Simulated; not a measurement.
Wires are cut from relaxed bulk Li2S (Fm-3m, 15.48 Å³/atom, gap on the mesh 3.39 eV); atoms and period are relaxed, and energies count from that bulk.

These are results of an electronic-structure code, DFT PBE, scalar-relativistic, plane waves, PAW, not measurements.

Cutoff 420 eV, Gaussian smearing of 0.05 eV, energies at zero smearing, symmetry of each start kept, no spin polarisation.

| start | atoms | k mesh | excess energy (eV per host atom) | line energy (eV/Å) | period (Å) | gap on the mesh (eV) | highest filled level or Fermi level under vacuum (eV) |
| --- | --- | --- | --- | --- | --- | --- | --- |
| [111] wire, 9 host atoms a period* | 9 | 1×1×4 | 0.542 | 0.428 | 11.393 | 2.93 | - |
| [111] wire, 18 host atoms a period* | 18 | 1×1×4 | 0.412 | 0.731 | 10.143 | 2.32 | 4.10 |

* ends far from its start.

Each run keeps its start's symmetry and one magnetic start, so lower states can exist.

Cost: 2 runs of about 10 core-minutes in all, on Intel Xeon Platinum 8488C (Sapphire Rapids) (shared hosts).